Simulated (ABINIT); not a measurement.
TiPd:

```
Pd Ti
1.0
     3.18000    0.00000    0.00000
     0.00000    3.18000    0.00000
     0.00000    0.00000    3.18000
Pd Ti
1 1
Direct
  0.00000 0.00000 0.00000
  0.50000 0.50000 0.50000
```

Program: ABINIT 10.8.3 (patched build). Alike in all runs: task single point; level LDA; potentials or basis JTH PAW LDA v2.0; no spin polarisation; cell as given; cutoff (eV) 626; smearing fermi-dirac 0.05 eV. Hardware: 1 thread of Arm Neoverse V1, on a shared host.

Order these runs on this cell by their wall time, lowest first.
A. k mesh 3 × 3 × 3; mesh quality coarse
B. k mesh 10 × 10 × 10; mesh quality not flagged
C. k mesh 6 × 6 × 6; mesh quality not flagged

A (6.7 s), C (31 s), B (75 s).

Caveats: some runs use coarse meshes.

Not every run made on this cell is shown here.
